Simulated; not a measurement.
## Au: equation of state with PBE

Au:

```
Au
1.0
     0.00000    2.03500    2.03500
     2.03500    0.00000    2.03500
     2.03500    2.03500    0.00000
Au
1
Direct
  0.00000 0.00000 0.00000
```

- Program: an electronic-structure code
- Task: equation of state
- Functional: PBE
- Potentials or basis: NC
- Cutoff: 1034 eV
- Density cutoff: 4136 eV
- k mesh: 11 × 11 × 11
- Occupations: fermi-dirac, width 0.05 eV
- Spin: no spin polarisation

The equilibrium volume is 17.96 Å³/atom (rough: see the caveat) and the bulk modulus is 142 GPa (rough).

Energy against volume, from the lowest point:
```tsv
volume (Å³/atom)	energy (meV/atom)
15.843	146.76
16.181	98.95
16.518	62.05
16.855	34.78
17.192	16.00
17.529	4.70
17.866	0.00
```

All runs of the series together: 7.7 s on 2 threads of Intel(R) Xeon(R) Platinum 8488C (Sapphire Rapids), on a shared host.

Caveat: the minimum lies near or beyond the end of the volumes run. The run has no spin-orbit coupling, so splittings on Au are missing.
